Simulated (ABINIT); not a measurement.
Crystal: HfPd.

```
Hf Pd
1.0
     3.30558    0.00000    0.00000
     0.00000    3.30558    0.00000
     0.00000    0.00000    3.30558
Hf Pd
1 1
Direct
  0.00000 0.00000 0.00000
  0.50000 0.50000 0.50000
```

The cell comes from a database or a generator and needn't be the stable form of this composition.

Base run:

```yaml
Program: ABINIT 10.8.3 (patched build)
Functional: RPBE
Potentials_or_basis: JTH PAW PBE v2.0
Cutoff: 599 eV
k_mesh: 8 × 8 × 8
Occupations: fermi-dirac, width 0.05 eV
Spin: no spin polarisation
```

Its results: band gap on the k mesh none (metal or under the smearing width); pressure 6.5 GPa.

**Question.** The run is repeated on the same cell with these changes: functional from RPBE to PBEsol; k mesh from 8 × 8 × 8 to 10 × 10 × 10. What comes out?

**Answer.** Band gap on the k mesh none (metal or under the smearing width); pressure -3.8 GPa.

Several settings changed at once, so the effect can't be laid on one alone.

Caveats: the PAW data sets were made with another functional, which shifts forces and pressure a little; spin-orbit coupling is left out, which moves the levels of the heavy elements (some runs).

Wall-clock times with 2 atoms in the input: PBEsol single point, 95 s; RPBE band structure, 1.9 min. They ran on one thread of Arm Neoverse V1. Launch command: `abinit run.abi > log 2>&1`. The times give a sense of scale, and aren't a controlled comparison. The hosts were shared with other jobs, which can slow a run.
